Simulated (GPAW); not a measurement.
The system is MgB2.

```
Mg B
1.0
     3.08500    0.00000    0.00000
    -1.54250    2.67169    0.00000
     0.00000    0.00000    3.52300
Mg B
1 2
Direct
  0.00000 0.00000 0.00000
  0.66667 0.33333 0.50000
  0.33333 0.66667 0.50000
```

| Item | Value |
| --- | --- |
| Program | GPAW 26.7.0 |
| Task | relaxation of cell and atoms |
| Functional | PBEsol |
| Dispersion | D4 |
| Potentials or basis | PAW data sets generated in the run's folder for this functional |
| Cutoff | 800 eV |
| Basis | pw |
| k mesh | 7 × 7 × 5 |
| Occupations | fermi-dirac, width 0.05 eV |
| Spin | no spin polarisation |

At the start: pressure -5.6 GPa; volume 9.68 Å³/atom.

How do energy, volume and symmetry change on relaxing?

Over 7 steps the energy falls by 6.2 meV/atom and the volume is 9.31 Å³/atom (-3.8 %); space group P6/mmm (No. 191, to 0.05 Å).

The path:
```csv
step,energy change (eV),largest force (eV/Å),pressure (GPa),volume (Å³)
1,0.0000,0.0000,-5.55,29.04
2,-0.0043,0.0000,-4.87,28.90
3,-0.0175,0.0000,0.15,27.96
4,-0.0177,0.0000,0.01,27.98
5,-0.0184,0.0000,-0.37,28.01
6,-0.0186,0.0000,-0.26,27.97
7,-0.0186,0.0000,-0.06,27.93
```

Final structure:
```cif
data_structure
_symmetry_space_group_name_H-M 'P 1'
_symmetry_Int_Tables_number 1
_cell_length_a 3.0548
_cell_length_b 3.0548
_cell_length_c 3.4563
_cell_angle_alpha 90.000
_cell_angle_beta 90.000
_cell_angle_gamma 120.000
_cell_volume 27.93
loop_
_atom_site_label
_atom_site_type_symbol
_atom_site_fract_x
_atom_site_fract_y
_atom_site_fract_z
_atom_site_occupancy
Mg1 Mg 0.00000 0.00000 0.00000 1
B1 B 0.66667 0.33333 0.50000 1
B2 B 0.33333 0.66667 0.50000 1
```

Caveat: the real-space grid changes only in steps as the cell moves; pairwise dispersion overbinds metals, which lowers pressure and volume.

Run time: a run of the PBEsol+D4 cell relaxation behind this (3 atoms in its input) needed 1.8 min of wall time on one thread of Arm Neoverse V1. The host was shared with other jobs, which can slow a run.
